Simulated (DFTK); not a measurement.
# TiRh (P1) in DFTK: single point with PBE

Aim: the single point of TiRh with PBE.

Everything below comes from runs of DFTK 0.8.2. Logs are shortened: lines on timing, memory, paths and dates and some standing lists are left out, and cuts for length are marked.

## Step 1: The cell of the first run

The typed cell holds 2 atoms: a = 2.988 Å, b = 2.988 Å, c = 3.350 Å, α = 90.00°, β = 90.00°, γ = 90.00°.

## Step 2: Single point, PBE (atoms moved at random, drawn with an rms of 0.05 Å)

Contents of run.jl:

```julia
using DFTK
using PseudoPotentialData
using Unitful, UnitfulAtomic
using LinearAlgebra, Printf
include("save.jl")
disable_threading()

# lattice vectors are the columns
lattice = austrip(1u"Å") * [         2.988            0.0            0.0;
                      0.0          2.988            0.0;
                      0.0            0.0           3.35]
symbols   = [:Rh, :Ti]
positions = [[-0.006673, 0.000128, 0.008628],
             [0.488191, 0.5009, 0.508975]]
pseudopotentials = PseudoFamily("dojo.nc.sr.pbe.v0_4_1.standard.upf")
elements = Dict(s => ElementPsp(s, pseudopotentials) for s in unique(symbols))
atoms    = [elements[s] for s in symbols]

build_model(lattice, positions; symmetries=true) =
    model_DFT(lattice, atoms, positions;
              functionals=PBE(),
              temperature=austrip(0.05u"eV"),
              smearing=Smearing.FermiDirac(),
              symmetries)
Ecut  = 44.0  # hartree
kgrid = [9, 9, 8]
tol   = 1e-6
to_GPa = ustrip(uconvert(u"GPa", 1u"hartree/bohr^3"))

model = build_model(lattice, positions)
basis = PlaneWaveBasis(model; Ecut, kgrid)
display(basis)
scfres = self_consistent_field(basis;
                               tol,
                               nbandsalg=AdaptiveBands(model; n_bands_converge=19))
display(scfres.energies)
@printf "Fermi level: %.6f eV\n" ustrip(auconvert(u"eV", something(scfres.εF, NaN)))
forces = compute_forces_cart(scfres)
println("Forces (eV/Å)")
for (s, f) in zip(symbols, forces)
    @printf "%-3s %12.6f %12.6f %12.6f\n" s ustrip.(auconvert.(u"eV/Å", f))...
end
stress = compute_stresses_cart(scfres)
println("Stress (GPa)")
display(round.(stress * to_GPa; digits=4))
println("Levels at the first k-point (eV): ", round.(ustrip.(auconvert.(u"eV", scfres.eigenvalues[1][1:scfres.n_bands_converge])); digits=4))
save_scf!(scfres; forces, stress)
```

Potentials or basis: dojo.nc.sr.pbe.v0_4_1.standard.upf (PBE).

Launch:

```bash
$ julia --threads=1 run.jl  # save.jl only writes the numbers to a file and isn't shown; printed stress counts tension as positive; times include loading and compiling
```

Log:

```text
PlaneWaveBasis discretization:

    Ecut                 : 44.0 Ha
    fft_size             : (36, 36, 40), 51840 total points
    kgrid                : MonkhorstPack([9, 9, 8])
    num.   red. kpoints  : 648
    num. irred. kpoints  : 648

    Discretized Model(gga_x_pbe+gga_c_pbe, 3D):
        lattice (in Bohr)    : [5.6465    , 0         , 0         ]
                               [0         , 5.6465    , 0         ]
                               [0         , 0         , 6.33058   ]
        unit cell volume     : 201.84 Bohr³

        atoms                : RhTi
        pseudopot. family    : PseudoFamily("dojo.nc.sr.pbe.v0_4_1.standard.upf")

        num. electrons       : 29
        spin polarization    : none
        temperature          : 0.0018375 Ha
        smearing             : DFTK.Smearing.FermiDirac()

        terms                : Kinetic()
                               AtomicLocal()
                               AtomicNonlocal()
                               Ewald(nothing)
                               PspCorrection()
                               Hartree()
                               Xc(gga_x_pbe, gga_c_pbe)
                               Entropy()
n     Energy            log10(ΔE)   log10(Δρ)   Diag   Δtime
---   ---------------   ---------   ---------   ----   ------
  1   -176.4579230577                   -0.46    4.6     187s
  2   -176.6839050337       -0.65       -0.91    2.0     102s
  3   -176.6956658413       -1.93       -1.28    2.7     101s
  4   -176.6989137592       -2.49       -1.60    2.0    74.5s
  5   -176.6994092495       -3.30       -2.08    1.7    70.9s
  6   -176.6994463636       -4.43       -2.55    1.9    73.9s
  7   -176.6994558387       -5.02       -2.98    2.7    86.6s
  8   -176.6994563210       -6.32       -3.66    1.5    70.4s
  9   -176.6994564113       -7.04       -4.18    2.8    89.6s
 10   -176.6994564144       -8.50       -4.72    2.0    76.2s
 11   -176.6994564148       -9.40       -5.15    2.2    83.4s
 12   -176.6994564149      -10.34       -5.71    1.8    71.5s
 13   -176.6994564149      -11.12       -6.28    2.9    90.3s
Energy breakdown (in Ha):
    Kinetic             62.1519910
    AtomicLocal         -124.1167669
    AtomicNonlocal      7.8013871
    Ewald               -132.5657252
    PspCorrection       5.1824173
    Hartree             32.5114573
    Xc                  -27.6634517
    Entropy             -0.0007653

    total               -176.699456414896
Fermi level: 13.746272 eV
Forces (eV/Å)
Rh     -0.061183     0.009202     0.005195
Ti      0.061187    -0.009206    -0.005182
Stress (GPa)
3×3 StaticArraysCore.SMatrix{3, 3, Float64, 9} with indices SOneTo(3)×SOneTo(3):
 0.3307   0.0007   0.0006
 0.0007   0.314   -0.0001
 0.0006  -0.0001  -2.4586
Levels at the first k-point (eV): [-65.1264, -43.7148, -32.9895, -32.9701, -32.97, -19.9152, -19.8205, -19.8205, 6.331, 8.5725, 8.6904, 11.3206, 11.3218, 11.986, 14.0708, 14.9745, 16.2661, 16.3695, 16.371]
```

Wall time 38 min (1 thread of Intel Xeon Platinum 8259CL at 2.50GHz (Skylake/Cascade Lake), shared host); peak memory 7.1 GiB.

Results:

```yaml
Free_energy: -4808.2372 eV
Pressure: 0.6 GPa
Largest_force: 0.062 eV/Å
Band_gap_on_the_k_mesh: none (metal or under the smearing width)
```

Forces in eV/Å, atoms in the order of the input:
```
Rh  -0.061  0.009  0.005
Ti   0.061 -0.009 -0.005
```
